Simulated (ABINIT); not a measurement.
# MnO (Fm-3m) in ABINIT: a series of runs

Aim: see how the results for MnO move with the level of theory and the settings. Levels: LDA, RPBE, PBEsol. Tasks: relaxation of cell and atoms, single point.

All numbers are computed with ABINIT 10.8.3 (patched build); they aren't measurements. Logs are shortened: lines on timing, memory, paths and dates and some standing lists are left out, and cuts for length are marked. The log counts tension as positive stress, the text compression.

### 1 Starting point

The structure is cubic, space group Fm-3m (No. 225). Conventional cell: a = 4.448 Å, b = 4.448 Å, c = 4.448 Å, α = 90.00°, β = 90.00°, γ = 90.00°. Mn (site symmetry m-3m) is surrounded by 6 O at 2.22 Å. Around O (site symmetry m-3m) lie 6 Mn at 2.22 Å.

The cell is a database's computed one.

### 2 Relaxation of cell and atoms, LDA, collinear spin, ferromagnetic start

run.abi

```
pp_dirpath "./"
pseudos "Mn.upf, O.upf"

acell 3*1.0
rprim
     0.0000000000     4.2025764847     4.2025764847
     4.2025764847     0.0000000000     4.2025764847
     4.2025764847     4.2025764847     0.0000000000
ntypat 2
znucl 25 8
natom 2
typat 1 2
chkprim 0
chksymtnons 0
tolsym 1.0e-6
xred
            0.0            0.0            0.0
            1/2            1/2            1/2

ecut 1306.146540 eV
ecutsm 0.5

kptopt 1
ngkpt 8 8 8
nshiftk 1
shiftk 0.0 0.0 0.0

ixc 7

nband 16
occopt 3
tsmear 0.05 eV

nsppol 2
spinat
     0.0000000000     0.0000000000     4.0000000000
     0.0000000000     0.0000000000     0.0000000000

nstep 80
tolvrs 1.0e-12

iomode 3
prteig 0
prtebands 0
prtwf 0
prtden 0

ionmov 2
optcell 2
ntime 50
tolmxf 2.0e-5
dilatmx 1.08
```

Potentials or basis: PseudoDojo NC SR LDA v0.4.1 standard.

Command:

```
mpirun --bind-to none -np 4 abinit run.abi > log 2>&1
```

run.abo:

```text
.Version 10.8.3 of ABINIT
 Symmetries : space group Fm -3 m (#225); Bravais cF (face-center cubic)
================================================================================
 Values of the parameters that define the memory need of the present run
     intxc =       0    ionmov =       2      iscf =       7    lmnmax =       6
     lnmax =       6     mgfft =      45  mpssoang =       3    mqgrid =    3001
     natom =       2  nloc_mem =       1    nspden =       2   nspinor =       1
    nsppol =       2      nsym =      48    n1xccc =    2501    ntypat =       2
    occopt =       3   xclevel =       1
       mpw =        2996          nfft =       91125          nkpt =          29
================================================================================
================================================================================

--------------------------------------------------------------------------------
------------- Echo of variables that govern the present computation ------------
--------------------------------------------------------------------------------
 -outvars: echo values of preprocessed input variables --------
            acell      1.0000000000E+00  1.0000000000E+00  1.0000000000E+00 Bohr
              amu      5.49380500E+01  1.59994000E+01
          chkprim           0
      chksymtnons           0
          dilatmx      1.08000000E+00
             ecut      4.80000000E+01 Hartree
           ecutsm      5.00000000E-01 Hartree
           ionmov           2
              ixc           7
         kptrlatt        8    0    0      0    8    0      0    0    8
          kptrlen      4.75467253E+01
            natom           2
            nband          16
            ngfft          45      45      45
             nkpt          29
           nspden           2
           nsppol           2
            nstep          80
             nsym          48
            ntime          50
           ntypat           2
           occopt           3
          optcell           2
           prtden           0
        prtebands           0
           prteig           0
            prtwf           0
            rprim      0.0000000000E+00  4.2025764847E+00  4.2025764847E+00
                       4.2025764847E+00  0.0000000000E+00  4.2025764847E+00
                       4.2025764847E+00  4.2025764847E+00  0.0000000000E+00
          spgroup         225
           spinat      0.0000000000E+00  0.0000000000E+00  4.0000000000E+00
                       0.0000000000E+00  0.0000000000E+00  0.0000000000E+00
           tolmxf      2.00000000E-05
           tolsym      1.00000000E-06
           tolvrs      1.00000000E-12
           tsmear      1.83746611E-03 Hartree
            typat      1  2
           xangst      0.0000000000E+00  0.0000000000E+00  0.0000000000E+00
                       2.2239077013E+00  2.2239077013E+00  2.2239077013E+00
            xcart      0.0000000000E+00  0.0000000000E+00  0.0000000000E+00
                       4.2025764847E+00  4.2025764847E+00  4.2025764847E+00
             xred      0.0000000000E+00  0.0000000000E+00  0.0000000000E+00
                       5.0000000000E-01  5.0000000000E-01  5.0000000000E-01
            znucl       25.00000    8.00000

================================================================================

 chkinp: Checking input parameters for consistency.

================================================================================
== DATASET  1 ==================================================================

--- !DatasetInfo
iteration_state: {dtset: 1, }
dimensions: {natom: 2, nkpt: 29, mband: 16, nsppol: 2, nspinor: 1, nspden: 2, mpw: 2996, }
cutoff_energies: {ecut:  48.0, pawecutdg:  -1.0, }
electrons: {nelect:   2.10000000E+01, charge:   0.00000000E+00, occopt:   3.00000000E+00, tsmear:   1.83746611E-03, }
meta: {optdriver: 0, ionmov: 2, optcell: 2, iscf: 7, paral_kgb: 0, }
...

 Exchange-correlation functional for the present dataset will be:
  LDA: Perdew-Wang 92 LSD fit to Ceperley-Alder data - ixc=7
  J.P.Perdew and Y.Wang, PRB 45, 13244 (1992)

 Real(R)+Recip(G) space primitive vectors, cartesian coordinates (Bohr,Bohr^-1):
 R(1)=  0.0000000  4.2025765  4.2025765  G(1)= -0.1189746  0.1189746  0.1189746
 R(2)=  4.2025765  0.0000000  4.2025765  G(2)=  0.1189746 -0.1189746  0.1189746
 R(3)=  4.2025765  4.2025765  0.0000000  G(3)=  0.1189746  0.1189746 -0.1189746
 Unit cell volume ucvol=  1.4844886E+02 bohr^3
 Angles (23,13,12)=  6.00000000E+01  6.00000000E+01  6.00000000E+01 degrees

 getcut: wavevector=  0.0000  0.0000  0.0000  ngfft=  45  45  45
         ecut(hartree)=     55.987   => boxcut(ratio)=   2.19792

--- Pseudopotential description ------------------------------------------------
- pspini: atom type   1  psp file is ./Mn.upf
  25.00000  15.00000  201201                  znucl, zion, pspdat
12 -1012 2 -1 1430                            pspcod,pspxc,lmax,lloc,mmax
     nproj     2     2     2

- pspini: atom type   2  psp file is ./O.upf
   8.00000   6.00000  201201                  znucl, zion, pspdat
12 -1012 2 -1 926                             pspcod,pspxc,lmax,lloc,mmax
     nproj     2     2     1

   4.74851174E+02                                ecore*ucvol(ha*bohr**3)
--------------------------------------------------------------------------------

================================================================================

=== [ionmov= 2] Broyden-Fletcher-Goldfarb-Shanno method (forces)
================================================================================

--- Iteration: ( 1/50) Internal Cycle: (1/1)
--------------------------------------------------------------------------------

---SELF-CONSISTENT-FIELD CONVERGENCE--------------------------------------------

--- !BeginCycle
iteration_state: {dtset: 1, itime: 1, icycle: 1, }
solver: {iscf: 7, nstep: 80, nline: 4, wfoptalg: 0, }
tolerances: {tolvrs: 1.00E-12, }
...

     iter   Etot(hartree)      deltaE(h)  residm     vres2   difmagsph maxmagsph
 ETOT  1  -125.08618234872    -1.251E+02 4.415E-01 1.335E+03 3.682E+00 3.682E+00
 ETOT  2  -124.82207769599     2.641E-01 5.945E-02 8.296E+03 4.718E-01 3.210E+00
 ETOT  3  -125.29602358888    -4.739E-01 6.953E-03 1.209E+02 6.166E-01 3.827E+00
 ETOT  4  -125.30301961247    -6.996E-03 9.481E-04 2.078E+01 1.474E-01 3.974E+00
 ETOT  5  -125.30404989669    -1.030E-03 1.335E-04 1.593E+00 4.445E-02 4.019E+00
 ETOT  6  -125.30414349073    -9.359E-05 1.519E-04 3.339E-02 1.227E-02 4.031E+00
 ETOT  7  -125.30414731383    -3.823E-06 2.861E-05 1.576E-03 6.612E-03 4.038E+00
 ETOT  8  -125.30414743566    -1.218E-07 3.645E-05 1.771E-04 8.835E-04 4.039E+00
 ETOT  9  -125.30414745377    -1.811E-08 6.836E-06 1.841E-05 3.757E-04 4.039E+00
 ETOT 10  -125.30414745517    -1.400E-09 8.887E-06 2.674E-06 8.947E-05 4.039E+00
 ETOT 11  -125.30414745531    -1.421E-10 1.658E-06 3.447E-09 1.625E-05 4.039E+00
 ETOT 12  -125.30414745531    -1.521E-12 2.172E-06 1.695E-10 9.228E-07 4.039E+00
 ETOT 13  -125.30414745532    -6.963E-12 4.035E-07 9.433E-13 1.166E-07 4.039E+00

 At SCF step   13       vres2   =  9.43E-13 < tolvrs=  1.00E-12 =>converged.

 Cartesian components of stress tensor (hartree/bohr^3)
  sigma(1 1)=  5.43871251E-04  sigma(3 2)=  0.00000000E+00
  sigma(2 2)=  5.43871251E-04  sigma(3 1)=  0.00000000E+00
  sigma(3 3)=  5.43871251E-04  sigma(2 1)=  0.00000000E+00
[... 677 lines left out ...]
  0.00000000000000E+00  0.00000000000000E+00  0.00000000000000E+00
  3.97520261151317E+00  3.97520261151317E+00  3.97520261151317E+00
 Reduced coordinates (xred)
  0.00000000000000E+00  0.00000000000000E+00  0.00000000000000E+00
  5.00000000000000E-01  5.00000000000000E-01  5.00000000000000E-01
 Cartesian forces (fcart) [Ha/bohr]; max,rms= 0.00000E+00 0.00000E+00 (free atoms)
 -0.00000000000000E+00 -0.00000000000000E+00 -0.00000000000000E+00
 -0.00000000000000E+00 -0.00000000000000E+00 -0.00000000000000E+00
 Gradient of E wrt nuclear positions in reduced coordinates (gred)
  0.00000000000000E+00  0.00000000000000E+00  0.00000000000000E+00
  0.00000000000000E+00  0.00000000000000E+00  0.00000000000000E+00
 Scale of Primitive Cell (acell) [bohr]
  5.62178544638287E+00  5.62178544638287E+00  5.62178544638287E+00
 Real space primitive translations (rprimd) [bohr]
  0.00000000000000E+00  3.97520261151317E+00  3.97520261151317E+00
  3.97520261151317E+00  0.00000000000000E+00  3.97520261151317E+00
  3.97520261151317E+00  3.97520261151317E+00  0.00000000000000E+00
 Unitary Cell Volume (ucvol) [Bohr^3]=  1.25634178060335E+02
 Angles (23,13,12)= [degrees]
  6.00000000000000E+01  6.00000000000000E+01  6.00000000000000E+01
 Lengths [Bohr]
  5.62178544638287E+00  5.62178544638287E+00  5.62178544638287E+00
 Stress tensor in cartesian coordinates (strten) [Ha/bohr^3]
 -1.15108768697358E-08  0.00000000000000E+00  0.00000000000000E+00
  0.00000000000000E+00 -1.15108768732053E-08  0.00000000000000E+00
  0.00000000000000E+00  0.00000000000000E+00 -1.15108768732053E-08
 Total energy (etotal) [Ha]= -1.25310805060242E+02

 Difference of energy with previous step (new-old):
           Absolute (Ha)=-4.08049E-08
           Relative     =-3.25630E-10

 At Broyd/MD step   7, gradients are converged :
  max grad (force/stress) = 1.1511E-06 < tolmxf= 2.0000E-05 ha/bohr (free atoms)

================================================================================

 ----iterations are completed or convergence reached----

 Mean square residual over all n,k,spin=   33.248E-18; max=  18.818E-17
 reduced coordinates (array xred) for    2 atoms
       0.000000000000      0.000000000000      0.000000000000
       0.500000000000      0.500000000000      0.500000000000
 rms dE/dt=  0.0000E+00; max dE/dt=  0.0000E+00; dE/dt below (all hartree)
    1       0.000000000000      0.000000000000      0.000000000000
    2       0.000000000000      0.000000000000      0.000000000000

 cartesian coordinates (angstrom) at end:
    1      0.00000000000000     0.00000000000000     0.00000000000000
    2      2.10358662930776     2.10358662930776     2.10358662930776

 cartesian forces (hartree/bohr) at end:
    1     -0.00000000000000    -0.00000000000000    -0.00000000000000
    2     -0.00000000000000    -0.00000000000000    -0.00000000000000
 frms,max,avg= 0.0000000E+00 0.0000000E+00   0.000E+00  0.000E+00  0.000E+00 h/b

 cartesian forces (eV/Angstrom) at end:
    1     -0.00000000000000    -0.00000000000000    -0.00000000000000
    2     -0.00000000000000    -0.00000000000000    -0.00000000000000
 frms,max,avg= 0.0000000E+00 0.0000000E+00   0.000E+00  0.000E+00  0.000E+00 e/A
 length scales=  5.621785446383  5.621785446383  5.621785446383 bohr
              =  2.974920740794  2.974920740794  2.974920740794 angstroms
 Fermi (or HOMO) energy (hartree) =   0.41630   Average Vxc (hartree)=  -0.50011
 Magnetization (Bohr magneton)=  3.98732623E+00
 Total spin up =  1.24936631E+01   Total spin down =  8.50633688E+00
 Eigenvalues (hartree) for nkpt=  29  k points, SPIN UP:
 kpt#   1, nband= 16, wtk=  0.00195, kpt=  0.0000  0.0000  0.0000 (reduced coord)
  -2.54405   -1.41168   -1.41168   -1.41168   -0.37656    0.24355    0.24355    0.24355
   0.29536    0.29536    0.29536    0.31793    0.31793    0.43394    0.94850    1.06330
      occupation numbers for kpt#   1
   1.00000    1.00000    1.00000    1.00000    1.00000    1.00000    1.00000    1.00000
   1.00000    1.00000    1.00000    1.00000    1.00000    0.00007    0.00000    0.00000
 prteigrs : prtvol=0 or 1, do not print more k-points.

 Eigenvalues (hartree) for nkpt=  29  k points, SPIN DOWN:
 kpt#   1, nband= 16, wtk=  0.00195, kpt=  0.0000  0.0000  0.0000 (reduced coord)
  -2.41194   -1.27454   -1.27454   -1.27454   -0.36112    0.25771    0.25771    0.25771
   0.40961    0.40961    0.40961    0.43844    0.43844    0.46514    0.96787    1.11551
      occupation numbers for kpt#   1
   1.00000    1.00000    1.00000    1.00000    1.00000    1.00000    1.00000    1.00000
   0.97442    0.97442    0.97442    0.00001    0.00001    0.00000    0.00000    0.00000
 prteigrs : prtvol=0 or 1, do not print more k-points.

--- !EnergyTerms
iteration_state     : {dtset: 1, itime: 7, icycle: 1, }
comment             : Components of total free energy in Hartree
kinetic             :  5.98729705899701E+01
hartree             :  2.90886819508597E+01
xc                  : -2.23472692042641E+01
Ewald energy        : -8.75930774309683E+01
psp_core            :  3.77963370713224E+00
local_psp           : -9.75987169877224E+01
non_local_psp       : -1.05126535534212E+01
internal            : -1.25310430928414E+02
'-kT*entropy'       : -3.74131827491564E-04
total_energy        : -1.25310805060242E+02
total_energy_eV     : -3.40988071728906E+03
band_energy         : -1.09628015390005E+01
...

 Cartesian components of stress tensor (hartree/bohr^3)
  sigma(1 1)= -1.15108769E-08  sigma(3 2)=  0.00000000E+00
  sigma(2 2)= -1.15108769E-08  sigma(3 1)=  0.00000000E+00
  sigma(3 3)= -1.15108769E-08  sigma(2 1)=  0.00000000E+00

-Cartesian components of stress tensor (GPa)         [Pressure=  3.3866E-04 GPa]
- sigma(1 1)= -3.38661690E-04  sigma(3 2)=  0.00000000E+00
- sigma(2 2)= -3.38661690E-04  sigma(3 1)=  0.00000000E+00
- sigma(3 3)= -3.38661690E-04  sigma(2 1)=  0.00000000E+00

== END DATASET(S) ==============================================================
================================================================================

 -outvars: echo values of variables after computation  --------
            acell      5.6217854464E+00  5.6217854464E+00  5.6217854464E+00 Bohr
           etotal     -1.2531080506E+02
            fcart     -0.0000000000E+00 -0.0000000000E+00 -0.0000000000E+00
                      -0.0000000000E+00 -0.0000000000E+00 -0.0000000000E+00
            rprim      0.0000000000E+00  7.0710678119E-01  7.0710678119E-01
                       7.0710678119E-01  0.0000000000E+00  7.0710678119E-01
                       7.0710678119E-01  7.0710678119E-01  0.0000000000E+00
           strten     -1.1510876870E-08 -1.1510876873E-08 -1.1510876873E-08
                       0.0000000000E+00  0.0000000000E+00  0.0000000000E+00
           xangst      0.0000000000E+00  0.0000000000E+00  0.0000000000E+00
                       2.1035866293E+00  2.1035866293E+00  2.1035866293E+00
             xred      0.0000000000E+00  0.0000000000E+00  0.0000000000E+00
                       5.0000000000E-01  5.0000000000E-01  5.0000000000E-01
 Calculation completed.
```

Wall time 3.6 min (4 MPI ranks of Arm Neoverse V1, shared host); peak memory 0.44 GiB.

Results:

| Item | Value |
| --- | --- |
| Free energy | -3409.8807 eV |
| Relaxed volume | 9.31 Å³/atom |
| Relaxed cell | a = 2.975 Å, b = 2.975 Å, c = 2.975 Å, α = 60.00°, β = 60.00°, γ = 60.00° |
| Space group after relaxing (to 0.05 Å) | Fm-3m (No. 225) |
| Energy gained by relaxing | 90.6 meV/atom |
| Ionic steps | 7 |
| Pressure after relaxing | 0.0 GPa |
| Band gap on the k mesh | none (metal or under the smearing width) |
| Net moment | 3.99 μB per cell |
| Site moments | Mn +3.54; O +0.20 μB |

The path:
| step | energy change (eV) | largest force (eV/Å) | pressure (GPa) | volume (Å³) |
| --- | --- | --- | --- | --- |
| 1 | 0.0000 | 0.0000 | -16.00 | 22.00 |
| 2 | -0.0879 | 0.0000 | -10.32 | 20.94 |
| 3 | -0.1701 | 0.0000 | -4.79 | 19.33 |
| 4 | -0.1759 | 0.0000 | 3.98 | 18.18 |
| 5 | -0.1811 | 0.0000 | -0.43 | 18.67 |
| 6 | -0.1812 | 0.0000 | -0.05 | 18.62 |
| 7 | -0.1812 | 0.0000 | 0.00 | 18.62 |

Final structure:
```xyz
2
Lattice="0.0000 2.1036 2.1036 2.1036 0.0000 2.1036 2.1036 2.1036 0.0000" Properties=species:S:1:pos:R:3 pbc="T T T"
Mn    0.0000    0.0000    0.0000
O     2.1036    2.1036    2.1036
```

Caveat: the volume moved by over 15 %; a cell with one magnetic atom can't hold antiferromagnetic order, which such compounds often take; semilocal functionals often make such compounds metallic where correlation or magnetic order opens a gap, which also shifts bond lengths. With open d or f shells a metallic result of LDA can be an artefact of self-interaction; +U or a hybrid may open a gap.

### 3 Single point, LDA, collinear spin, ferromagnetic start (cell relaxed)

run.abi

```
pp_dirpath "./"
pseudos "Mn.upf, O.upf"

acell 3*1.0 Angstrom
rprim
     0.0000000000     2.1035866300     2.1035866300
     2.1035866300     0.0000000000     2.1035866300
     2.1035866300     2.1035866300     0.0000000000
ntypat 2
znucl 25 8
natom 2
typat 1 2
xcart
     0.0000000000     0.0000000000     0.0000000000
     2.1035866300     2.1035866300     2.1035866300 Angstrom
chkprim 0
chksymtnons 0
tolsym 1.0e-6

ecut 48.0

kptopt 1
ngkpt 8 8 8
nshiftk 1
shiftk 0.0 0.0 0.0

ixc 7

nband 16
occopt 3
tsmear 0.00183747

nsppol 2
spinat
     0.0000000000     0.0000000000     4.0000000000
     0.0000000000     0.0000000000     0.0000000000

nstep 100
tolvrs 1.0e-10

iomode 3
prtwf 0
prtden 0
prteig 0
prtebands 0
enunit 1
```

Potentials or basis: PseudoDojo NC SR LDA v0.4.1 standard.

Command:

```
mpirun --bind-to none -np 4 abinit run.abi > log 2>&1
```

Run time: 18 s. Hardware: 4 MPI ranks of Arm Neoverse V1, shared host; peak memory 0.28 GiB.

The run converged. Its results:

- Free energy: -3409.8808 eV
- Pressure: 0.0 GPa
- Band gap on the k mesh: none (metal or under the smearing width)
- Net moment: 3.99 μB per cell
- Site moments: Mn +3.55; O +0.20 μB
- Valence electrons inside the program's atomic spheres: Mn 12.94; O 6.28

Levels at points of the mesh, in eV from the Fermi level:
Spin up:
```
           k point  band 9  band 10  band 11  band 12  band 13  band 14  band 15  band 16
(0.00, 0.00, 0.00)   -3.29    -3.29    -3.29    -2.68    -2.68     0.48    14.48    17.61
(0.50, 0.00, 0.00)   -2.04    -2.04    -1.59     0.75     0.75     3.91     9.17    12.98
(0.50, 0.50, 0.00)   -4.71    -2.09    -1.65    -1.65    -1.38     6.35     8.68    11.40
```
Spin down:
| k point | band 7 | band 8 | band 9 | band 10 | band 11 | band 12 |
| --- | --- | --- | --- | --- | --- | --- |
| (0.00, 0.00, 0.00) | -4.32 | -4.32 | -0.18 | -0.18 | -0.18 | 0.60 |
| (0.50, 0.00, 0.00) | -6.27 | -6.27 | 1.41 | 1.41 | 1.43 | 3.59 |
| (0.50, 0.50, 0.00) | -5.43 | -5.43 | -2.13 | 1.35 | 1.95 | 1.96 |

Caveat: a cell with one magnetic atom can't hold antiferromagnetic order, which such compounds often take; semilocal functionals often make such compounds metallic where correlation or magnetic order opens a gap, which also shifts bond lengths.

(Continued in part 2 of 2.)
